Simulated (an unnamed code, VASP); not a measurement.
**HBr in VASP and in the unnamed code**

```xyz
4
Lattice="3.0600 -2.7200 0.0000 3.0600 2.7200 0.0000 0.0000 0.0000 5.6140" Properties=species:S:1:pos:R:3 pbc="T T T"
H     3.0600   -2.3120    4.6091
H     3.0600    2.3120    1.8021
Br    3.0600   -1.3600    0.0000
Br    3.0600    1.3600    2.8070
```

Alike in both runs: task single point; functional PBEsol; k mesh 6 × 6 × 6; occupations gaussian, width 0.05 eV; no spin polarisation.

|  | VASP | unnamed code |
| --- | --- | --- |
| version | VASP 6.6.1 | unnamed code |
| potentials or method | VASP PAW PBE potentials, release 64 (H, Br) | scalar-relativistic, plane waves, PAW |
| plane-wave cutoff (eV) | 520 | 420 |
| valence electrons in the cell | 16 | 16 |

```csv
,VASP,unnamed code,unnamed code less VASP
gap on the k mesh at the Fermi level (eV),4.62,4.62,+0.004
pressure (GPa),2.7,2.7,0.00
largest component of the traceless stress (GPa),2.50,2.46,-0.046
rms of the force components (eV/Å),1.043,1.025,-0.0172
```

Atom by atom the forces differ by 0.017 eV/Å (rms over components). The functional is the same, so the differences come from potentials, cutoffs and numerics.

Caveats: the PAW data sets were made with another functional, which shifts forces and pressure a little (VASP). PBEsol gaps usually lie below the measured ones, often by a third to a half. A k mesh can miss the band edges.

Run times:

- unnamed code: 5.9 s of wall time on 1 thread (processor not recorded), started by `dft run input.yaml --threads 1 --pin off --max-ram 1228MiB --backend cpu --events-out ev --progress --plain --runs-dir out`.

Each run was timed once on a shared host, so it is rough. A run may also have computed things that aren't shown. The unnamed code was a development build. These times show the scale of the cost.
